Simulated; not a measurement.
An input and the part of its output that reports the observables at the nuclei.

The start is an entry of the Crystallography Open Database (COD).

```yaml
crystal:
  lattice:
    - [8.864, 0.0, 0.0]
    - [0.0, 3.747, 0.0]
    - [0.0, 0.0, 14.02]
  atoms:
    - { symbol: Sn, position: [0.1656, 0.25, 0.9482] }
    - { symbol: Sn, position: [0.8344, 0.75, 0.0518] }
    - { symbol: Sn, position: [0.6656, 0.25, 0.5518] }
    - { symbol: Sn, position: [0.3344, 0.75, 0.4482] }
    - { symbol: Sn, position: [0.4852, 0.75, 0.8304] }
    - { symbol: Sn, position: [0.5148, 0.25, 0.1696] }
    - { symbol: Sn, position: [0.9852, 0.75, 0.6696] }
    - { symbol: Sn, position: [0.0148, 0.25, 0.3304] }
    - { symbol: S, position: [0.2861, 0.25, 0.7872] }
    - { symbol: S, position: [0.7139, 0.75, 0.2128] }
    - { symbol: S, position: [0.7861, 0.25, 0.7128] }
    - { symbol: S, position: [0.2139, 0.75, 0.2872] }
    - { symbol: S, position: [0.9789, 0.75, 0.8944] }
    - { symbol: S, position: [0.0211, 0.25, 0.1056] }
    - { symbol: S, position: [0.4789, 0.75, 0.6056] }
    - { symbol: S, position: [0.5211, 0.25, 0.3944] }
    - { symbol: S, position: [0.3394, 0.75, 0.0028] }
    - { symbol: S, position: [0.6606, 0.25, 0.9972] }
    - { symbol: S, position: [0.8394, 0.75, 0.4972] }
    - { symbol: S, position: [0.1606, 0.25, 0.5028] }
kpoints:
  mp_grid: { grid: [4, 9, 3] }
scf:
  occupations: { method: fermi_dirac, width: 0.02 }
hamiltonian:
  xc: pbe
  pseudopotentials: { kind: paw }
output:
  forces: true
  stress: true
  populations: true
  efg:
    quadrupole_moments_barn: { Sn: -0.132, S: -0.0694 }
    contact_densities: true
relax:
  f_tol: 0.02
  max_steps: 60
```

The quadrupole moment typed for Sn is that of the 23.9 keV Mössbauer state of ¹¹⁹Sn; the ground state has I = 1/2 and no quadrupole moment.

```sh
dft run input.yaml --threads 4 --pin off --max-ram 8192MiB --backend cpu --events-out ev --progress --plain --runs-dir out
```

The run relaxes the ions first, and the block belongs to the relaxed positions.

Of the output, the block on the nuclei alone is shown; the set-up, the SCF iterations, energies, forces and stress are cut. One atom of each set with nearly equal values is shown.

```
--- PAW observables at the nuclei: V_zz in 10²¹ V/m², potentials from the cell's mean, atoms counted from 1 ---
  atom   1  Sn V_zz =    -2.774498   η = 0.7277   by run symmetry: allowed   C_q = +8.8555 MHz
            electrostatic potential = -8170.073546 V   contact ρ = 1236314.622907 e/Å³
  atom   5  Sn V_zz =   -12.222211   η = 0.7345   by run symmetry: allowed   C_q = +39.0102 MHz
            electrostatic potential = -8170.812331 V   contact ρ = 1236477.587892 e/Å³
  atom   9  S  V_zz =    +5.273112   η = 0.0541   by run symmetry: allowed   C_q = -8.8487 MHz
            electrostatic potential = -1634.818213 V   contact ρ = 19771.089518 e/Å³
  atom  13  S  V_zz =    -3.745427   η = 0.3108   by run symmetry: allowed   C_q = +6.2851 MHz
            electrostatic potential = -1634.500680 V   contact ρ = 19771.193597 e/Å³
  atom  17  S  V_zz =    -5.606794   η = 0.8972   by run symmetry: allowed   C_q = +9.4087 MHz
            electrostatic potential = -1634.670514 V   contact ρ = 19770.943299 e/Å³
```

The relaxation (7 steps) took 2.9 min of wall time (12 min of CPU time) and 2.2 GiB at its peak, on 4 threads of Arm Neoverse V1 (aarch64; 8 cores open to the job, memory cap 8.0 GiB, no GPU), a shared host with a load of 0.7 a core.

Without spin–orbit coupling (the program notes it for Sn) the gradients can shift by some per cent, and by up to a factor of two, as the program warns.
